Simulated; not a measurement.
Crystal: Li3Sb.

```
Sb Li
1.0
     0.00000    3.27246    3.27246
     3.27246    0.00000    3.27246
     3.27246    3.27246    0.00000
Sb Li
1 3
Cartesian
  0.0000 0.0000 0.0000
  1.6362 1.6362 1.6362
  4.9087 4.9087 4.9087
  3.2725 3.2725 3.2725
```

The cell comes from a database or a generator and needn't be the stable form of this composition.

| Item | Value |
| --- | --- |
| Program | unnamed code |
| Task | single point |
| Functional | PBE |
| Potentials or basis | built-in PAW |
| Cutoff | 420 eV (not typed: the program's choice for these potentials) |
| k mesh | 7 × 7 × 7 |
| Occupations | fermi-dirac, width 0.05 eV |
| Spin | no spin polarisation |

On this cell: pressure 0.1 GPa; largest force zero by symmetry; band gap on the k mesh 0.81 eV, indirect (least direct gap 2.30 eV).

The same run follows on a disturbed copy (atoms moved at random, drawn with an rms of 0.05 Å):

```
CELL_PARAMETERS angstrom
0.00000 3.27246 3.27246
3.27246 0.00000 3.27246
3.27246 3.27246 0.00000
ATOMIC_POSITIONS crystal
Sb 0.00443 0.00935 0.00083
Li 0.24868 0.26407 0.24020
Li 0.74295 0.75360 0.75282
Li 0.50795 0.49083 0.49125
```

What changes?

The energy moves by +2.6 meV/atom; pressure 0.1 GPa; largest force 0.166 eV/Å; band gap on the k mesh 0.78 eV, indirect (least direct gap 2.27 eV).

Forces in eV/Å, atoms in the order of the input:
```
Sb  -0.034 -0.133 -0.093
Li  -0.009  0.109 -0.029
Li  -0.038  0.049  0.107
Li   0.080 -0.024  0.015
```

Stress tensor (GPa, compression positive):
```
0.17 0.07 0.01
0.07 0.12 0.02
0.01 0.02 0.15
```

Caveats: odd divisions of the mesh miss points on the zone boundary, where band edges often lie, so the gap on the mesh can be too wide; spin-orbit coupling is left out, which moves the levels of the heavy elements.

A k mesh can miss the band edges.

Cost: of two timed runs behind this (PBE single point; inputs of 4 atoms), the shorter took 0.77 s of wall time and the longer 12 s, on 2 threads of Arm Neoverse V2. Launch command: `dft run input.yaml --threads 2 --pin off --max-ram 5120MiB --backend cpu --events-out ev --progress --plain --runs-dir out`. The hosts were shared, so the times are rough. The program was a development build.
